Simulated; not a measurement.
# Coordination and ¹⁷O quadrupole coupling in Li₇NbO₆

Cell: a computed structure from the Materials Project (it need not be an observed phase), atoms as given.

```cif
data_Li7NbO6
_symmetry_space_group_name_H-M 'R3:H'
_symmetry_Int_Tables_number 146
_cell_length_a 5.6103
_cell_length_b 5.6103
_cell_length_c 14.7742
_cell_angle_alpha 90.000
_cell_angle_beta 90.000
_cell_angle_gamma 120.000
loop_
_atom_site_label
_atom_site_type_symbol
_atom_site_symmetry_multiplicity
_atom_site_Wyckoff_symbol
_atom_site_fract_x
_atom_site_fract_y
_atom_site_fract_z
Li1 Li 9 b 0.6762 0.7220 0.4476
Li2 Li 9 b 0.9372 0.6206 0.5521
Li4 Li 3 a 0.0000 0.0000 0.6546
Nb Nb 3 a 0.0000 0.0000 0.0002
O9 O 9 b 0.6460 0.7005 0.5848
O10 O 9 b 0.9615 0.6189 0.4142
```

One atom of each set is listed; the run and its k-mesh use a cell of 14 atoms with edges of 5.89, 5.89, 5.89 Å.

Level of theory: DFT, PBE, plane waves and PAW (field gradients read without the response of the frozen cores, which leaves them typically 4 to 6 % off), scalar-relativistic, 420 eV cutoff, Γ-centred 4×4×4 k-points, Fermi–Dirac smearing 0.02 eV.

Q(¹⁷O) = -25.58 mb.

Task: Order the O environments from the weakest to the strongest quadrupole coupling.
A. O9: 5 Li at 1.96–2.12 Å, 1 Nb at 2.06 Å
B. O10: 5 Li at 1.90–2.40 Å, 1 Nb at 2.02 Å

Result: B (0.546 MHz, η = 0.88), A (0.877 MHz, η = 0.56).

Like point charges on the first shell alone (each adding as 1/d³) would put O10 above O9: the covalent part of each bond and the atoms beyond the first shell count as well.

The largest force is 0.3 eV/Å, so the atoms aren't at the calculated equilibrium and relaxing them would move these values. Without spin–orbit coupling (the program notes it for Nb) the gradients can shift by some per cent, and by up to a factor of two, as the program warns.

The run behind this (14 atoms in its input) took 6.1 s of wall time on one thread of Intel Xeon 6975P-C (Granite Rapids), with a peak memory of 0.46 GiB. Launch command: `dft run input.yaml --threads 1 --pin off --max-ram 3072MiB --backend cpu --events-out ev --progress --plain --runs-dir out`. The host was shared with other jobs. The program was a development build.
